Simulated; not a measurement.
Single sheet of TiS2:

```
CELL_PARAMETERS angstrom
3.37158 0.00000 0.00000
-1.68579 2.91987 0.00000
0.00000 0.00000 31.71542
ATOMIC_POSITIONS crystal
S 0.00000 0.00000 0.45490
Ti 0.33333 0.66667 0.50000
S 0.66667 0.33333 0.54510
```

Method: DFT PBE+D3(BJ), scalar-relativistic, plane waves, PAW. Cutoff 420 eV; k points 15×15×1 on the computed 6-atom cell (Γ-centred); Gaussian smearing, width 0.10 eV; no spin polarisation. No periodic images along c.

Two copies are stacked at this cell; shifts count in fractions of a and b, turns are about the origin, and heights relax. Binding counts from two free sheets, negative where bound; one atom of each layer keeps its place in the plane.

Q: What binding, spacing and gap does each stacking have?

A:
```tsv
stacking	binding (meV/Å²)	centre to centre (Å)	between outer atoms (Å)	gap (mesh and path)
Upper layer shifted by (0, 0)	-31.4	5.56	2.71	none (metal or semimetal)
Upper layer shifted by (0.333, 0.667)	-26.3	5.82	2.96	none (metal or semimetal)
Upper layer shifted by (0.667, 0.333)	-21.2	6.12	3.27	none (metal or semimetal)
Upper layer shifted by (0.5, 0)	-23.7	5.97	3.11	none (metal or semimetal)
Upper layer turned by 180 degrees and shifted by (0, 0)	-28.1	5.71	2.85	none (metal or semimetal)
Upper layer turned by 180 degrees and shifted by (0.333, 0.667)	-28.1	5.71	2.85	none (metal or semimetal)
Upper layer turned by 180 degrees and shifted by (0.667, 0.333)	-21.4	6.11	3.26	none (metal or semimetal)
Upper layer turned by 180 degrees and shifted by (0.5, 0)	-24.2	5.93	3.07	none (metal or semimetal)
```

Wall time of the runs, where recorded: PBE+D3(BJ) cell relaxation (2 runs, 3 to 9 atoms), 12 to 27 s each; PBE+D3(BJ) relaxation (8 runs, 6 atoms), 85 s to 4.5 min each. They ran on 2 threads of Intel Xeon 6975P-C (Granite Rapids), where recorded. The times give a sense of scale, and aren't a controlled comparison. Some hosts were shared with other jobs. The program was a development build.
